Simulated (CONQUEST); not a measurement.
# CdSe under changes of volume

One of the cells (23.738 Å³/atom); the others are scaled copies at fixed shape and fractional positions:

```xyz
4
Lattice="4.0644 0.0000 0.0000 0.0000 4.0644 0.0000 0.0000 0.0000 5.7479" Properties=species:S:1:pos:R:3 pbc="T T T"
Cd    0.0000    0.0000    0.0000
Cd    2.0322    2.0322    2.8740
Se    0.0000    0.0000    2.8740
Se    2.0322    2.0322    0.0000
```

Measurements of this composition are mostly on another form, of space group No. 186.

```yaml
Program: CONQUEST 1.3
Functional: PBE
Potentials_or_basis: PseudoDojo NC PBE, DZP, grid of 40 × 40 × 60 points
k_mesh: 7 × 7 × 5
Occupations: fermi-dirac, width 0.05 eV
Spin: no spin polarisation
```

```tsv
volume (Å³/atom)	energy over the lowest point (meV/atom)	pressure (GPa)
22.314	?	?
22.788	10.63	3.4
23.263	2.80	1.9
23.738	0.00	0.2
24.213	1.24	-1.0
24.687	4.87	-1.5
25.162	10.68	-2.6
```

Problem. What does the run at 22.314 Å³/atom give?

Solution. Energy over the lowest point 22.40 meV/atom; pressure 4.7 GPa.

Worked out: A Birch-Murnaghan fit of order 3 (a polynomial in V^(-2/3)) to the other rows has its minimum at 23.82 Å³/atom with B0 = V·E''(V) = 61 GPa (rough, since the energies scatter). It gives 24.98 meV/atom at 22.314 Å³/atom, against the run's 22.40, and -dE/dV = 6.1 GPa, against 4.7.

Energies are extrapolated to zero smearing.

Caveats: the basis of atomic orbitals isn't converged, which shifts pressures, moduli and gaps; the run breaks the cell's symmetry a little.

Run times: 7 timed runs behind this (PBE equation of state) took 25 to 26 s of wall time each (median 25 s), on one thread of AMD EPYC 9R45 (Zen 5). Launch command: `Conquest`. The hosts were shared with other jobs.
